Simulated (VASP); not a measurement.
A calculation with VASP 6.6.1 of YB2 (ASE script, structure from a CIF):

Contents of run.py:

```python
from ase.calculators.vasp import Vasp
from ase.dft.bandgap import bandgap
from ase.io import read

atoms = read('YB2.cif', primitive_cell=True, subtrans_included=False)
calc = Vasp(
    directory='calc',
    xc='pbe',
    pp='PBE',
    setups='gw',
    prec='Accurate',
    encut=550,
    ediff=1e-06,
    ismear=0,
    sigma=0.05,
    lreal=False,
    lasph=True,
    nelm=80,
    algo='Fast',
    isif=2,
    lwave=False,
    lcharg=False,
    kpts=[9, 9, 7],
    gamma=True,
    nbands=16,
)
atoms.calc = calc

print('energy (eV):', atoms.get_potential_energy())
print('free energy (eV):', atoms.get_potential_energy(force_consistent=True))
print('forces (eV/A):')
print(atoms.get_forces())
print('stress (eV/A^3, Voigt):', atoms.get_stress())
print('Fermi level (eV):', calc.get_fermi_level())
gap, top, bottom = bandgap(calc)
print('band gap (eV):', gap, 'from (spin, k, band)', top, 'to', bottom)
```

Contents of YB2.cif:

```cif
data_YB2
_cell_length_a 3.30420000
_cell_length_b 3.30420000
_cell_length_c 3.84650000
_cell_angle_alpha 90.00000000
_cell_angle_beta 90.00000000
_cell_angle_gamma 120.00000000
_space_group_name_H-M_alt 'P6/mmm'
_space_group_name_Hall '-P 6 2'
_space_group_IT_number 191
loop_
_space_group_symop_operation_xyz
'x,y,z'
'-x,-y,-z'
'x-y,x,z'
'-x+y,-x,-z'
'-y,x-y,z'
'y,-x+y,-z'
'-x,-y,z'
'x,y,-z'
'-x+y,-x,z'
'x-y,x,-z'
'y,-x+y,z'
'-y,x-y,-z'
'-y,-x,-z'
'y,x,z'
'-x,-x+y,-z'
'x,x-y,z'
'-x+y,y,-z'
'x-y,-y,z'
'y,x,-z'
'-y,-x,z'
'x,x-y,-z'
'-x,-x+y,z'
'x-y,-y,-z'
'-x+y,y,z'
loop_
_atom_site_label
_atom_site_type_symbol
_atom_site_symmetry_multiplicity
_atom_site_Wyckoff_symbol
_atom_site_fract_x
_atom_site_fract_y
_atom_site_fract_z
_atom_site_occupancy
Y1 Y 1 a 0.0000000000 0.0000000000 0.0000000000 1
B1 B 2 d 0.6666666667 0.3333333333 0.5000000000 1
```

Potentials or basis: VASP PAW PBE potentials, release 64 (Y_sv_GW, B_GW).

Launch:

```sh
$ python run.py
```

Write the same calculation in another form: native input, structure from a POSCAR.

As run:

File INCAR:

```
SYSTEM = YB2
PREC = Accurate
ENCUT = 550
EDIFF = 1E-6
ISMEAR = 0
SIGMA = 0.05
LREAL = .FALSE.
LASPH = .TRUE.
NELM = 100
ALGO = Normal
ISIF = 2
LWAVE = .FALSE.
LCHARG = .TRUE.
GGA = PE
LELF = .TRUE.
LVHAR = .TRUE.
```

Contents of KPOINTS:

```
regular mesh
0
G
  9 9 7
  0 0 0
```

Contents of POSCAR:

```
YB2
3.3042
    1.000000000000      0.000000000000      0.000000000000
   -0.500000000000      0.866025403789      0.000000000000
    0.000000000000      0.000000000000      1.164124447673
Y B
1 2
Direct
    0.0000000000      0.0000000000      0.0000000000
    0.6666666667      0.3333333333      0.5000000000
    0.3333333333      0.6666666667      0.5000000000
```

Potentials or basis: VASP PAW PBE potentials, release 64 (Y_sv_GW, B_GW).

Launch:

```sh
$ cat potpaw_PBE.64/Y_sv_GW/POTCAR potpaw_PBE.64/B_GW/POTCAR > POTCAR
$ mpirun -np 1 vasp_std > vasp.out
```

Both were run:

|  | ASE script, structure from a CIF | native input, structure from a POSCAR |
| --- | --- | --- |
| Pressure | -0.7 GPa | -0.7 GPa |
| Band gap on the k mesh | none (metal or under the smearing width) | none (metal or under the smearing width) |

Keys that steer only the numerical path or the files written may differ.

Cost: of two timed runs behind this (PBE single point; inputs of 3 atoms), the shorter needed 52 s of wall time and the longer 83 s, on one MPI rank of AMD EPYC 7R43 (Zen 3). The hosts were shared, so the times are rough.
